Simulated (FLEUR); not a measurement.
# CsI (Fm-3m) in FLEUR: a series of runs

One crystal, CsI, is run at these levels: LDA exchange alone (X-alpha), PBE; tasks: single point.

Program: FLEUR MaX-R8.1 (patched build s14). These are calculated values, not measurements. Logs are shortened: lines on timing, memory, paths and dates and some standing lists are left out, and cuts for length are marked.

### 1 The structure

The structure is cubic, space group Fm-3m (No. 225). Conventional cell: a = 7.810 Å, b = 7.810 Å, c = 7.810 Å, α = 90.00°, β = 90.00°, γ = 90.00°. Around Cs (site symmetry m-3m) lie 6 I at 3.91 Å. I (site symmetry m-3m) has 6 Cs at 3.91 Å as nearest neighbours.

The cell comes from a database or a generator and needn't be the stable form of this composition.

### 2 Single point, LDA exchange alone (X-alpha)

inp.xml reads:

```xml
<?xml version="1.0" encoding="UTF-8" standalone="no"?>
<fleurInput fleurInputVersion="0.39">
   <comment>
      CsI                                                                                                 
   </comment>
   <calculationSetup>
      <cutoffs Kmax="4.0" Gmax="20.0" GmaxXC="20.0" numbands="0"/>
      <scfLoop itmax="50" minDistance="0.000001" maxIterBroyd="15" imix="Anderson" alpha="0.05" precondParam="0.0" spinf="2.0"/>
      <coreElectrons ctail="T" frcor="F" kcrel="0" coretail_lmax="0"/>
      <xcFunctional name="x-a" relativisticCorrections="F"/>
      <magnetism jspins="1"/>
      <soc l_soc="F" theta="0.0" phi="0.0" spav="F"/>
      <expertModes spex="0" secvar="F"/>
      <geometryOptimization l_f="F" forcealpha="1.0" forcemix="BFGS" epsdisp="0.00001" epsforce="0.00001"/>
      <ldaU l_linMix="F" mixParam="0.05" spinf="1.0"/>
   </calculationSetup>
   <cell>
      <bzIntegration valenceElectrons="42.0" mode="gauss" fermiSmearingEnergy="0.00183747">
         <kPointListSelection listName="default-1"/>
         <!-- k-points included here -->
         <xi:include xmlns:xi="http://www.w3.org/2001/XInclude" href="kpts.xml"> </xi:include>
      </bzIntegration>
      <!-- symmetry operations included here -->
      <xi:include xmlns:xi="http://www.w3.org/2001/XInclude" href="sym.xml"> </xi:include>
      <bulkLattice scale="1.0">
         <bravaisMatrix>
            <row-1>    0.0000000000000000     7.3795340605900757     7.3795340605900757</row-1>
            <row-2>    7.3795340605900757     0.0000000000000000     7.3795340605900757</row-2>
            <row-3>    7.3795340605900757     7.3795340605900757     0.0000000000000000</row-3>
         </bravaisMatrix>
      </bulkLattice>
   </cell>
   <atomSpecies>
      <species name="Cesium (Cs)" element="Cs" atomicNumber="55">
         <mtSphere radius="2.66" gridPoints="879" logIncrement="0.015"/>
         <atomicCutoffs lmax="7" lnonsphr="5"/>
         <electronConfig flipSpins="F">
            <coreConfig>(1s1/2) (2s1/2) (2p1/2) (2p3/2) (3s1/2) (3p1/2) (3p3/2) (4s1/2) (3d3/2) (3d5/2) (4p1/2) (4p3/2)</coreConfig>
            <valenceConfig>(5s1/2) (4d3/2) (4d5/2) (5p1/2) (5p3/2) (6s1/2)</valenceConfig>
            <stateOccupation state="(6s1/2)" spinUp="0.500000" spinDown="0.500000"/>
         </electronConfig>
         <energyParameters s="6" p="5" d="4" f="4"/>
         <lo type="SCLO" l="0" n="5" eDeriv="0"/>
         <lo type="HELO" l="1" n="6" eDeriv="0"/>
         <lo type="HELO" l="1" n="6" eDeriv="1"/>
         <lo type="HELO" l="2" n="5" eDeriv="0"/>
         <lo type="HELO" l="2" n="5" eDeriv="1"/>
         <lo type="SCLO" l="3" n="4" eDeriv="2"/>
      </species>
      <species name="Iodine (I)" element="I" atomicNumber="53">
         <mtSphere radius="2.66" gridPoints="879" logIncrement="0.015"/>
         <atomicCutoffs lmax="7" lnonsphr="5"/>
         <electronConfig flipSpins="F">
            <coreConfig>(1s1/2) (2s1/2) (2p1/2) (2p3/2) (3s1/2) (3p1/2) (3p3/2) (4s1/2) (3d3/2) (3d5/2)</coreConfig>
            <valenceConfig>(4p1/2) (4p3/2) (5s1/2) (4d3/2) (4d5/2) (5p1/2) (5p3/2)</valenceConfig>
            <stateOccupation state="(5p1/2)" spinUp="0.833333" spinDown="0.833333"/>
            <stateOccupation state="(5p3/2)" spinUp="1.666667" spinDown="1.666667"/>
         </electronConfig>
         <energyParameters s="5" p="5" d="5" f="4"/>
         <lo type="SCLO" l="1" n="4" eDeriv="0"/>
         <lo type="SCLO" l="1" n="4" eDeriv="1"/>
         <lo type="SCLO" l="2" n="4" eDeriv="0"/>
         <lo type="SCLO" l="2" n="4" eDeriv="1"/>
         <lo type="SCLO" l="0" n="5" eDeriv="2"/>
         <lo type="SCLO" l="3" n="4" eDeriv="2"/>
      </species>
   </atomSpecies>
   <atomGroups>
      <atomGroup species="Cesium (Cs)">
         <relPos label="                   1">.0000000000 .0000000000 .0000000000</relPos>
         <force calculate="T" relaxXYZ="TTT"/>
      </atomGroup>
      <atomGroup species="Iodine (I)">
         <relPos label="                   2">1.000/2.000 1.000/2.000 1.000/2.000</relPos>
         <force calculate="T" relaxXYZ="TTT"/>
      </atomGroup>
   </atomGroups>
   <output dos="F" band="F" slice="F">
      <checks vchk="F" cdinf="F"/>
      <bandDOS minEnergy="-.5*Htr" maxEnergy="0.5*Htr" sigma="0.015" storeEVData="T"/>
      <vacuumDOS vacdos="F" integ="F" star="F" nstars="0" locx1="0.0" locy1="0.0" locx2="0.0" locy2="0.0" nstm="0" tworkf="0.0"/>
      <unfoldingBand unfoldBand="F" supercellX="1" supercellY="1" supercellZ="1"/>
      <plotting iplot="0" polar="F">
         <plot TwoD="T" vec1="  1.0  0.0  0.0" vec2="  0.0  1.0  0.0" vec3="  0.0  0.0  1.0" zero="  0.0  0.0  0.0" file="plot"/>
      </plotting>
      <chargeDensitySlicing numkpt="0" minEigenval="0.0" maxEigenval="0.0" nnne="0" pallst="F"/>
      <specialOutput eonly="F"/>
      <magneticCircularDichroism mcd="F" energyLo="-10.0" energyUp="0.0"/>
   </output>
  <!-- We include the file relax.xml here to enable relaxations (see documentation) -->
  <xi:include xmlns:xi="http://www.w3.org/2001/XInclude" href="relax.xml"> <xi:fallback/> </xi:include>
</fleurInput>
```

crystal.txt reads:

```
CsI
&input cartesian=F /
0.0000000000  3.9050812520  3.9050812520
3.9050812520  0.0000000000  3.9050812520
3.9050812520  3.9050812520  0.0000000000
1.8897261246
1.0 1.0 1.0

2
55 0.0000000000  0.0000000000  0.0000000000
53 0.5000000000  0.5000000000  0.5000000000

&kpt div1=6 div2=6 div3=6 gamma=T /
```

Potentials or basis: all-electron, FLAPW.

Run with:

```console
inpgen -f crystal.txt -profile fast
# inp.xml edited to the form shown
fleur
```

The program printed:

```text
Welcome to FLEUR        (www.flapw.de)
      MaX-Release 8.1          (www.max-centre.eu)

 ========== k-point set info ==========
 Selected k-point list: default-1
 k-point list type: mesh
 6 x 6 x 6
 Number of k points: 16

 ------------Calculation Setup---------------------------
 Number of OMP-threads    :            1
 Number of basis functions:          977
 Approximate size of matrices (H+S) per k-point:         0.014 GB
 --------------------------------------------------------
 Iteration:     1   Distance:       3.37839845 me/bohr^3
 Iteration:     2   Distance:       3.16056460 me/bohr^3
 Iteration:     3   Distance:       1.57516182 me/bohr^3
 Iteration:     4   Distance:       0.66230911 me/bohr^3
 Iteration:     5   Distance:       0.45510809 me/bohr^3
 Iteration:     6   Distance:       0.03571988 me/bohr^3
 Iteration:     7   Distance:       0.03190097 me/bohr^3
 Iteration:     8   Distance:       0.00978430 me/bohr^3
 Iteration:     9   Distance:       0.00212801 me/bohr^3
 Iteration:    10   Distance:       0.00196149 me/bohr^3
 Iteration:    11   Distance:       0.00015135 me/bohr^3
 Iteration:    12   Distance:       0.00006753 me/bohr^3
 Iteration:    13   Distance:       0.00000735 me/bohr^3
 Iteration:    14   Distance:       0.00000205 me/bohr^3
 Iteration:    15   Distance:       0.00000137 me/bohr^3
 Iteration:    16   Distance:       0.00000120 me/bohr^3
 Iteration:    17   Distance:       0.00000031 me/bohr^3

 ********************************************************************
 Run finished successfully
 Stop message:
   all done
 ********************************************************************
```

out.xml (last iteration):

```text
<iteration numberForCurrentRun="   17" overallNumber="   17">
         <energyParameters units="Htr">
            <atomicEP atomType="1" spin="1" branch="6s" branchLowest="-0.41" branchHighest="3.31" value="0.1428000247"/>
            <atomicEP atomType="1" spin="1" branch="5p" branchLowest="-5.53" branchHighest="0.27" value="-0.1699604491"/>
            <atomicEP atomType="1" spin="1" branch="4d" branchLowest="-25.64" branchHighest="-2.37" value="-2.3378156971"/>
            <atomicEP atomType="1" spin="1" branch="4f" branchLowest="-9.99" branchHighest="0.86" value="0.4003811178"/>
            <loAtomicEP atomType="1" spin="1" branch="5s" branchLowest="-7.71" branchHighest="-0.41" value="-0.6509940231"/>
            <heloAtomicEP atomType="1" spin="1" branch="6p" branchLowest="2.69" branchHighest="2.69" value="2.6858281533"/>
            <heloAtomicEP atomType="1" spin="1" branch="6p" branchLowest="2.69" branchHighest="2.69" value="2.6858281533"/>
            <heloAtomicEP atomType="1" spin="1" branch="5d" branchLowest="1.01" branchHighest="1.01" value="1.0103417679"/>
            <heloAtomicEP atomType="1" spin="1" branch="5d" branchLowest="1.01" branchHighest="1.01" value="1.0103417679"/>
            <loAtomicEP atomType="1" spin="1" branch="4f" branchLowest="-9.99" branchHighest="0.86" value="0.4003313894"/>
            <atomicEP atomType="2" spin="1" branch="5s" branchLowest="-6.23" branchHighest="0.08" value="-0.3056223286"/>
            <atomicEP atomType="2" spin="1" branch="5p" branchLowest="-4.29" branchHighest="0.72" value="0.0482905291"/>
            <atomicEP atomType="2" spin="1" branch="5d" branchLowest="-1.46" branchHighest="1.82" value="0.3296958425"/>
            <atomicEP atomType="2" spin="1" branch="4f" branchLowest="-9.99" branchHighest="1.34" value="0.4931639170"/>
            <loAtomicEP atomType="2" spin="1" branch="4p" branchLowest="-31.14" branchHighest="-4.29" value="-4.2942487982"/>
            <loAtomicEP atomType="2" spin="1" branch="4p" branchLowest="-31.14" branchHighest="-4.29" value="-4.2942487982"/>
            <loAtomicEP atomType="2" spin="1" branch="4d" branchLowest="-21.86" branchHighest="-1.46" value="-1.4703666123"/>
            <loAtomicEP atomType="2" spin="1" branch="4d" branchLowest="-21.86" branchHighest="-1.46" value="-1.4703666123"/>
            <loAtomicEP atomType="2" spin="1" branch="5s" branchLowest="-6.23" branchHighest="0.08" value="-0.3056223286"/>
            <loAtomicEP atomType="2" spin="1" branch="4f" branchLowest="-9.99" branchHighest="1.34" value="0.4931558693"/>
         </energyParameters>
         <eigenvalues>
            <eigenvaluesAt spin="1" ikpt="1" k_x="0.00000000" k_y="0.00000000" k_z="0.00000000">
                      -4.2941919948       -4.2941919948       -4.2941919948       -2.3708993543       -2.3708993543
                      -2.3708993543       -2.3708403688       -2.3708403688       -1.4698920623       -1.4698920623
                      -1.4698205978       -1.4698205978       -1.4698205978       -0.6437784280       -0.2958061198
                      -0.1589291349       -0.1589291349       -0.1589291349        0.0808986743        0.0808986743
                       0.0808986743        0.2017148958        0.2762739547        0.2762739547        0.2762739547
                       0.3017140024        0.3017140024        0.3739745292        0.5398410539        0.5398410539
                       0.5398410539        0.5464458480        0.5464458480
            </eigenvaluesAt>
            <eigenvaluesAt spin="1" ikpt="2" k_x="0.00000000" k_y="0.00000000" k_z="0.16666667">
[... 29 lines left out ...]
            <mtCharges spin="1">
               <mtCharge atomType="1" total="16.6771919" s="1.8635910" p="4.7851714" d="10.0254599" f="0.0027478"/>
               <mtCharge atomType="2" total="21.0703331" s="1.6728732" p="9.4053028" d="9.9915664" f="0.0004958"/>
            </mtCharges>
            <spinDependentCharge spin="1" total="42.0000000" interstitial="4.2524750" mtSpheres="37.7475250"/>
            <totalCharge value="41.9999999999"/>
         </valenceDensity>
         <coreStates atomType="     1" atomicNumber=" 55" spin="1" kinEnergy="   8046.4373167502" eigValSum="  -4750.1342089395" lostElectrons=" 0.000032">
            <state n="1" l="0" j="0.5" energy="-1312.7902517601" weight="1.0000000000"/>
            <state n="2" l="0" j="0.5" energy="-205.5778152664" weight="1.0000000000"/>
            <state n="2" l="1" j="0.5" energy="-193.4680629033" weight="1.0000000000"/>
            <state n="2" l="1" j="1.5" energy="-180.5399961598" weight="2.0000000000"/>
            <state n="3" l="0" j="0.5" energy="-42.4352643200" weight="1.0000000000"/>
            <state n="3" l="1" j="0.5" energy="-37.3679307530" weight="1.0000000000"/>
            <state n="3" l="1" j="1.5" energy="-34.8919634718" weight="2.0000000000"/>
            <state n="4" l="0" j="0.5" energy="-7.7100916499" weight="1.0000000000"/>
            <state n="3" l="2" j="1.5" energy="-25.9552623931" weight="2.0000000000"/>
            <state n="3" l="2" j="2.5" energy="-25.4290279343" weight="3.0000000000"/>
            <state n="4" l="1" j="0.5" energy="-5.8915472870" weight="1.0000000000"/>
            <state n="4" l="1" j="1.5" energy="-5.3823063390" weight="2.0000000000"/>
         </coreStates>
         <coreStates atomType="     2" atomicNumber=" 53" spin="1" kinEnergy="   7205.4081641446" eigValSum="  -4291.7125377142" lostElectrons=" 0.000005">
            <state n="1" l="0" j="0.5" energy="-1209.5462987431" weight="1.0000000000"/>
            <state n="2" l="0" j="0.5" energy="-186.5256482325" weight="1.0000000000"/>
            <state n="2" l="1" j="0.5" energy="-175.0698388090" weight="1.0000000000"/>
            <state n="2" l="1" j="1.5" energy="-164.1066553425" weight="2.0000000000"/>
            <state n="3" l="0" j="0.5" energy="-37.3237380237" weight="1.0000000000"/>
            <state n="3" l="1" j="0.5" energy="-32.5792546525" weight="1.0000000000"/>
            <state n="3" l="1" j="1.5" energy="-30.5172499524" weight="2.0000000000"/>
            <state n="4" l="0" j="0.5" energy="-6.2347896325" weight="1.0000000000"/>
            <state n="3" l="2" j="1.5" energy="-22.1262287377" weight="2.0000000000"/>
            <state n="3" l="2" j="2.5" energy="-21.6921442329" weight="3.0000000000"/>
         </coreStates>
         <allElectronCharges>
            <spinDependentCharge spin="1" total="108.0000000" interstitial="4.2525128" mtSpheres="103.7474872"/>
            <totalCharge value="107.9999999937"/>
         </allElectronCharges>
         <totalEnergy                                    value="   -14887.1138548503" units="Htr">
            <sumOfEigenvalues                            value="    -9108.4503264617">
               <coreElectrons value="-9041.8467466537"/>
               <valenceElectrons value="-66.6035798080"/>
            </sumOfEigenvalues>
            <densityCoulombPotentialIntegral value="-24459.6299786278"/>
            <densityEffectivePotentialIntegral value="-24928.7958586827"/>
            <chargeDenXCDenIntegral value="-351.8744100492"/>
            <FockExchangeEnergyValence value="0.0000000000"/>
            <FockExchangeEnergyCore value="0.0000000000"/>
            <atomTypeDependentContributions atomType="1">
               <electronNucleiInteractionDifferentMTs value="9448.5113852719"/>
               <MadelungTerm value="-24.8673216275"/>
            </atomTypeDependentContributions>
            <atomTypeDependentContributions atomType="2">
               <electronNucleiInteractionDifferentMTs value="8629.4639576237"/>
               <MadelungTerm value="-22.9273231852"/>
            </atomTypeDependentContributions>
            <tkbTimesEntropy value="0.0000000000"/>
            <freeEnergy value="-14887.1138548503"/>
            <extrapolationTo0K value="-14887.1138548503"/>
         </totalEnergy>
         <densityConvergence units="me/bohr^3">
            <chargeDensity spin="1" distance="0.0000003139"/>
         </densityConvergence>
      </iteration>
```

Wall time 2.4 min (1 thread of Intel Xeon Platinum 8175M at 2.50GHz (Skylake/Cascade Lake), shared host); peak memory 0.14 GiB.

What came out:

```
Free energy                                           : -405099.0052 eV
Band gap on the k mesh                                : 3.29 eV, direct
Valence electrons inside the program's atomic spheres : Cs 16.68; I 21.07 (radii Cs 2.66, I 2.66 bohr)
```

Core levels (eV from the Fermi level):
```tsv
atom	levels
1 Cs	1s1/2 -35725.3, 2s1/2 -5596.5, 2p1/2 -5266.9, 2p3/2 -4915.2, 3s1/2 -1157.1, 3p1/2 -1019.2, 3p3/2 -951.9, 4s1/2 -212.2, 3d3/2 -708.7, 3d5/2 -694.4, 4p1/2 -162.7, 4p3/2 -148.9
2 I	1s1/2 -32915.8, 2s1/2 -5078.0, 2p1/2 -4766.3, 2p3/2 -4468.0, 3s1/2 -1018.0, 3p1/2 -888.9, 3p3/2 -832.8, 4s1/2 -172.1, 3d3/2 -604.5, 3d5/2 -592.7
```

Caveat: spin-orbit coupling is left out, which moves the levels of the heavy elements.

### 3 Single point, PBE

inp.xml, as its differences from that of step 2:

```diff
@@ -6,6 +6,6 @@
    <calculationSetup>
-      <cutoffs Kmax="4.0" Gmax="20.0" GmaxXC="20.0" numbands="0"/>
-      <scfLoop itmax="50" minDistance="0.000001" maxIterBroyd="15" imix="Anderson" alpha="0.05" precondParam="0.0" spinf="2.0"/>
+      <cutoffs Kmax="3.8" Gmax="11.8" GmaxXC="11.8" numbands="0"/>
+      <scfLoop itmax="60" minDistance="0.00001" maxIterBroyd="15" imix="Anderson" alpha="0.05" precondParam="0.0" spinf="2.0"/>
       <coreElectrons ctail="T" frcor="F" kcrel="0" coretail_lmax="0"/>
-      <xcFunctional name="x-a" relativisticCorrections="F"/>
+      <xcFunctional name="pbe" relativisticCorrections="F"/>
       <magnetism jspins="1"/>
@@ -17,3 +17,3 @@
    <cell>
-      <bzIntegration valenceElectrons="42.0" mode="gauss" fermiSmearingEnergy="0.00183747">
+      <bzIntegration valenceElectrons="42.0" mode="hist" fermiSmearingEnergy="0.00183747">
          <kPointListSelection listName="default-1"/>
@@ -35,3 +35,3 @@
          <mtSphere radius="2.66" gridPoints="879" logIncrement="0.015"/>
-         <atomicCutoffs lmax="7" lnonsphr="5"/>
+         <atomicCutoffs lmax="11" lnonsphr="8"/>
          <electronConfig flipSpins="F">
@@ -51,3 +51,3 @@
          <mtSphere radius="2.66" gridPoints="879" logIncrement="0.015"/>
-         <atomicCutoffs lmax="7" lnonsphr="5"/>
+         <atomicCutoffs lmax="11" lnonsphr="8"/>
          <electronConfig flipSpins="F">
```

crystal.txt is that of step 2.

Potentials or basis: all-electron, FLAPW.

Run with:

```console
inpgen -f crystal.txt -profile fastHighL
# inp.xml edited to the form shown
fleur
```

It took 77 s on 1 thread of Intel Xeon Platinum 8175M at 2.50GHz (Skylake/Cascade Lake), shared host; peak memory 0.07 GiB.

Results (log left out):

```
Free energy                                           : -405705.1661 eV
Band gap on the k mesh                                : 3.90 eV, direct
Valence electrons inside the program's atomic spheres : Cs 16.73; I 21.15 (radii Cs 2.66, I 2.66 bohr)
```

Levels at points of the mesh, in eV from the valence-band top:
| k point | band 19 | band 20 | band 21 | band 22 | band 23 | band 24 |
| --- | --- | --- | --- | --- | --- | --- |
| (0.00, 0.00, 0.00) | 0.00 | 0.00 | 0.00 | 3.90 | 5.68 | 5.68 |
| (0.00, 0.00, 0.50) | -0.76 | -0.32 | -0.32 | 5.86 | 6.34 | 7.35 |
| (0.00, 0.50, 0.50) | -0.29 | -0.10 | -0.10 | 4.49 | 5.88 | 6.99 |

Core levels (eV from the Fermi level):
```tsv
atom	levels
1 Cs	1s1/2 -35765.5, 2s1/2 -5602.5, 2p1/2 -5270.1, 2p3/2 -4917.8, 3s1/2 -1159.5, 3p1/2 -1020.6, 3p3/2 -953.1, 4s1/2 -213.3, 3d3/2 -709.3, 3d5/2 -695.0, 4p1/2 -163.5, 4p3/2 -149.7
2 I	1s1/2 -32954.0, 2s1/2 -5083.5, 2p1/2 -4769.0, 2p3/2 -4470.2, 3s1/2 -1020.0, 3p1/2 -890.0, 3p3/2 -833.8, 4s1/2 -172.8, 3d3/2 -604.8, 3d5/2 -593.0
```

Caveat: spin-orbit coupling is left out, which moves the levels of the heavy elements. Expect the measured gap to be larger: semilocal functionals such as PBE lack the derivative discontinuity.
